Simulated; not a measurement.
## Donors, acceptors and traps in MgO (Fm-3m)

Plane-wave DFT, PBE, scalar-relativistic PAW potentials, cutoff 420 eV, no spin-orbit coupling; collinear spin where a cell may carry moments. Host MgO (Fm-3m), Kohn–Sham gap 4.46 eV. Supercells of the given numbers of host atoms, atoms relaxed at the host's cell, one site and start each; cells this small leave errors of tenths of an eV. Charged cells carry image-charge and alignment terms; levels count from the valence band top.

| defect | host atoms | levels between neighbouring charges (eV) |
| --- | --- | --- |
| Cu on a Mg site (a) | 32 | (+1/0) 0.93, (0/-1) 2.32 |
| Sn on a Mg site (a) | 32 | (+2/+1) 3.23, (+1/0) 2.99 |
| Mg vacancy (site a) | 32 | (0/-1) 0.14, (-1/-2) 0.45 |

Question: Which charge does each defect take with the Fermi level 0.1 eV inside either band edge, and what does it do to the carriers?

Answer: A charge q is lowest where E(q) + qE_F is least, so a level marks the Fermi energy at which two charges cost the same; where a level to a lower charge lies under the one before it, the charge between is skipped.
- Cu on a Mg site (a): +1 near the valence top, -1 near the conduction bottom; amphoteric: it gives electrons in p-type and takes them in n-type material (partly filled band).
- Sn on a Mg site (a): +2 near the valence top, 0 near the conduction bottom; deep donor (the potential alignment is flagged as doubtful, which leaves tenths of an eV).
- Mg vacancy (site a): 0 near the valence top, -2 near the conduction bottom; multiple acceptor, with at least one deep level in the gap and its lowest level within 0.2 eV of the valence band or below it (partly filled band).

Where marked, a charge state leaves a partly filled band, of the host or of a defect level that is degenerate or spread by the small cell, so the level is doubtful. Only the charges computed compete, so others of either sign may be missing and a defect may be amphoteric. A level outside the gap means that the carrier costs less in a host band than on the defect. Shallow levels can't be resolved in cells this small, and a functional that widens the gap moves the band edges away from deep levels, so a level near an edge here may be deep in the real crystal.

Cost: about 19 core-minutes for the runs cited, on Arm Neoverse N1, Arm Neoverse V1 (shared hosts).